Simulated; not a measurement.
## Where the states of AgAsSe2 lie

```cif
data_structure
_symmetry_space_group_name_H-M 'P 1'
_symmetry_Int_Tables_number 1
_cell_length_a 7.1582
_cell_length_b 7.1582
_cell_length_c 7.1582
_cell_angle_alpha 31.741
_cell_angle_beta 31.741
_cell_angle_gamma 31.741
_cell_volume 90.16
loop_
_atom_site_label
_atom_site_type_symbol
_atom_site_fract_x
_atom_site_fract_y
_atom_site_fract_z
_atom_site_occupancy
Ag1 Ag 0.50000 0.50000 0.50000 1
As1 As 0.00000 0.00000 0.00000 1
Se1 Se 0.26000 0.26000 0.26000 1
Se2 Se 0.74000 0.74000 0.74000 1
```

The runs use the primitive cell with vectors (1.958, 1.130, 6.792), (-1.958, 1.130, 6.792), (0.000, -2.260, 6.792) Å, to which the k mesh refers.

The cell is COD entry 1509200, as deposited and not checked against the literature; nothing was relaxed.

Theory: DFT, PBE, all-electron LAPW, scalar-relativistic.

The runs use a Γ-centred 7×7×7 k mesh, Fermi–Dirac smearing of 0.03 eV, basis error target 0.5 meV/atom, no spin polarisation.

States per eV and cell, averaged over 0.6 eV, from -13.0 to 6.6 eV, with energies (bin centres) from the Fermi level; empty bins are left out. The partial columns, the largest 4 alone, are projections on Löwdin-orthogonalised atomic shells (those that the program's projection atoms carry: the occupied ones and, for some elements, an empty d or f shell; other empty shells have no column), summed over atoms of an element. Weights on diffuse s and p shells depend on that basis and aren't pure angular character.

| E (eV) | total | Se 4p | Ag 4d | As 4p | Se 4s |
| --- | --- | --- | --- | --- | --- |
| -12.8 | 3.79 | 0.03 | 0.03 | 0.30 | 3.25 |
| -11.0 | 0.64 | 0.10 | 0.00 | 0.00 | 0.08 |
| -10.4 | 1.32 | 0.19 | 0.01 | 0.02 | 0.28 |
| -9.8 | 0.76 | 0.10 | 0.00 | 0.01 | 0.21 |
| -9.2 | 0.60 | 0.09 | 0.00 | 0.01 | 0.19 |
| -8.6 | 0.02 | 0.00 | 0.00 | 0.00 | 0.01 |
| -5.6 | 2.06 | 1.14 | 0.18 | 0.64 | 0.04 |
| -5.0 | 2.44 | 1.23 | 0.44 | 0.60 | 0.04 |
| -4.4 | 4.12 | 1.63 | 1.55 | 0.72 | 0.04 |
| -3.8 | 8.48 | 1.41 | 6.58 | 0.25 | 0.04 |
| -3.2 | 7.73 | 1.33 | 5.59 | 0.59 | 0.08 |
| -2.6 | 2.83 | 1.22 | 0.87 | 0.55 | 0.05 |
| -2.0 | 2.77 | 1.69 | 0.47 | 0.30 | 0.06 |
| -1.4 | 2.56 | 1.90 | 0.33 | 0.12 | 0.02 |
| -0.8 | 2.79 | 1.99 | 0.35 | 0.14 | 0.03 |
| -0.2 | 0.89 | 0.63 | 0.09 | 0.03 | 0.01 |
| 0.4 | 0.31 | 0.06 | 0.00 | 0.15 | 0.03 |
| 1.0 | 1.90 | 0.50 | 0.02 | 0.76 | 0.11 |
| 1.6 | 1.63 | 0.53 | 0.02 | 0.66 | 0.06 |
| 2.2 | 2.97 | 1.09 | 0.03 | 1.39 | 0.07 |
| 2.8 | 2.26 | 0.87 | 0.04 | 0.99 | 0.04 |
| 3.4 | 0.95 | 0.37 | 0.02 | 0.39 | 0.02 |
| 4.0 | 1.03 | 0.28 | 0.00 | 0.12 | 0.02 |
| 4.6 | 2.00 | 0.45 | 0.01 | 0.27 | 0.02 |
| 5.2 | 0.93 | 0.13 | 0.00 | 0.07 | 0.00 |
| 5.8 | 3.11 | 0.27 | 0.00 | 0.16 | 0.01 |
| 6.4 | 2.67 | 0.18 | 0.00 | 0.13 | 0.01 |

Problem. Where is the centre of the filled Ag 4d states between -14 eV and the top of the filled states?

Solution. -3.49 eV from the Fermi level.

Timing: the run behind this (4 atoms in its input) took 2.3 min of wall time on one thread (processor not recorded). The command was `dft run input.yaml --threads 1 --pin off --max-ram 3072MiB --backend cpu --events-out ev --progress --plain --runs-dir out`. The program was a development build.
